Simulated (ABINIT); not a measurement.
Runs of ABINIT 10.8.3 (patched build) on NbB2. Symmetry: P6/mmm, No. 191, hexagonal system. Conventional cell: a = 3.086 Å, b = 3.086 Å, c = 3.306 Å, α = 90.00°, β = 90.00°, γ = 120.00°. Around Nb (site symmetry 6/mmm) lie 12 B at 2.43 Å. B (site symmetry -6m2) has 3 B at 1.78 Å as nearest neighbours. 

```tsv
task	level	potentials or basis	spin	cell	k mesh	cutoff (eV)	fine-grid cutoff	cell freedom (optcell)	cutoff smearing ecutsm (Ha)	optimiser (ionmov)	force stop (Ha/bohr)	mesh quality	gap on the mesh (eV)	pressure (GPa)
band structure	WC	JTH PAW PBE v2.0	off	as given	10 × 10 × 8	408	816.342 eV	-	-	-	-	not flagged	none	-
relaxation of cell and atoms	RPBE	JTH PAW PBE v2.0	off	relaxed to 5 GPa	10 × 10 × 8	408	816.342 eV	2	0.5	2	0.0002	not flagged	none	-
band structure	PW91	JTH PAW PBE v2.0	off	as given	10 × 10 × 8	435	870.764 eV	-	-	-	-	not flagged	none	6.2
band structure	revPBE	JTH PAW PBE v2.0	SOC, no magnetisation	as given	10 × 10 × 8	435	870.764 eV	-	-	-	-	not flagged	none	(b)
single point	PBE	JTH PAW PBE v2.0	off	as given	6 × 6 × 5	408	816.342 eV	-	-	-	-	coarse	none	-
single point	LDA	JTH PAW LDA v2.0	off	as given	8 × 8 × 6	408	816.342 eV	-	-	-	-	not flagged	none	-
band structure	LDA	PseudoDojo NC SR LDA v0.4.1 standard	off	as given	10 × 10 × 8	1116	-	-	-	-	-	not flagged	none	-4.8
band structure	SOGGA	JTH PAW PBE v2.0	SOC, no magnetisation	as given	10 × 10 × 8	435	870.764 eV	-	-	-	-	not flagged	none	(a)
relaxation of cell and atoms	PBE+D3	JTH PAW PBE v2.0	off	relaxed to 10 GPa	10 × 10 × 8	408	816.342 eV	1	0.5	2	5e-05	not flagged	none	-
single point	PBEsol	JTH PAW PBE v2.0	off	as given	4 × 4 × 3	435	870.764 eV	-	-	-	-	coarse	none	1.8
```

Alike in all rows: smearing fermi-dirac 0.05 eV.

Task: Fill in the values left out.

Result: (a) -1.6; (b) 8.8.

Caveats: some runs use coarse meshes; the atomic spheres overlap (some runs); the PAW data sets were made with another functional, which shifts forces and pressure a little (some runs); pairwise dispersion overbinds metals, which lowers pressure and volume (some runs).

A k mesh can miss the band edges, and rows without SOC leave out spin-orbit coupling on Nb.

A gap of «none» marks a metal or a gap under the smearing width.

Cost: 10 timed runs behind this (inputs of 3 atoms) took 7.4 s to 6 min of wall time each (median 55 s), on one thread of Arm Neoverse V2 or Intel Xeon at 2.5 GHz (Skylake/Cascade Lake). For example: PBE single point, 7.4 s; WC band structure, 24 s; PBE+D3 cell relaxation, 46 s; RPBE cell relaxation, 65 s; LDA band structure, 97 s; SOGGA band structure with spin-orbit coupling, 6 min. Launch command: `abinit run.abi > log 2>&1`. Each time covers all that its run computed. The hosts were shared with other jobs, which can slow a run.
